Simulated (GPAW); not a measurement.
Here is a GPAW 26.7.0 calculation.

run.py

```python
from ase import Atoms
from ase.dft.bandgap import bandgap
from ase.io import write
from ase.units import Bohr, GPa
from gpaw import GPAW, PW, setup_paths
from gpaw.elf import elf_from_dft_calculation

setup_paths.insert(0, '.')

atoms = Atoms(['Te', 'Te', 'Nb'],
              cell=[[3.7204640793, 0.0, 0.0],
                    [-1.8602320396, 3.2220164065, 0.0],
                    [0.0, 0.0, 7.1482664684]],
              scaled_positions=[[0.3333333333, 0.6666666667, 0.25436777],
                                [0.6666666667, 0.3333333333, 0.74563223],
                                [0.0, 0.0, 0.0]],
              pbc=True)

calc = GPAW(mode=PW(600),
            xc='PBEsol',
            kpts={'size': (8, 8, 4), 'gamma': True},
            occupations={'name': 'fermi-dirac', 'width': 0.05},
            nbands=25,
            convergence={'density': 1e-05, 'energy': 1e-05},
            maxiter=150,
            txt='gpaw.txt')
atoms.calc = calc
energy = atoms.get_potential_energy()
forces = atoms.get_forces()
stress = atoms.get_stress()
calc.write('gs.gpw')
write('result.traj', atoms)
print(f'Energy: {energy:.6f} eV')
print('Forces (eV/A):')
print(forces.round(4))
print('Stress (GPa):', (stress / GPa).round(3))
print('Fermi level:', round(calc.get_fermi_level(), 4), 'eV')
print(f'Gap: {bandgap(calc)[0]:.4f} eV, direct: {bandgap(calc, direct=True)[0]:.4f} eV')

# fields on the real-space grid
write('density.cube', atoms, data=calc.get_pseudo_density() * Bohr**3)
write('potential.cube', atoms, data=calc.get_electrostatic_potential())
write('elf.cube', atoms, data=elf_from_dft_calculation(calc).data)
```

Potentials or basis: PAW data sets generated in the run's folder for this functional, pw.

The run is started by

```sh
$ gpaw-setup -f PBEsol Nb Te
$ OMP_NUM_THREADS=1 python run.py
```

What does it give for the band gap on the k mesh?

None (metal or under the smearing width).

What does it give for the largest force?

0.193 eV/Å.

Forces in eV/Å, atoms in the order of the input:
```
Te   0.000  0.000 -0.193
Te   0.000  0.000  0.193
Nb   0.000  0.000  0.000
```

Caveat: this functional lacks dispersion, which binds the layers, so the pressure and a relaxed spacing across them are unreliable. Spin-orbit coupling is left out, which matters for the levels of Te.

Run time: the PBEsol single point behind this (3 atoms in its input) took 63 s (wall time) on one thread of Intel Xeon Platinum 8259CL (Skylake/Cascade Lake). The host was shared, so the time is rough.
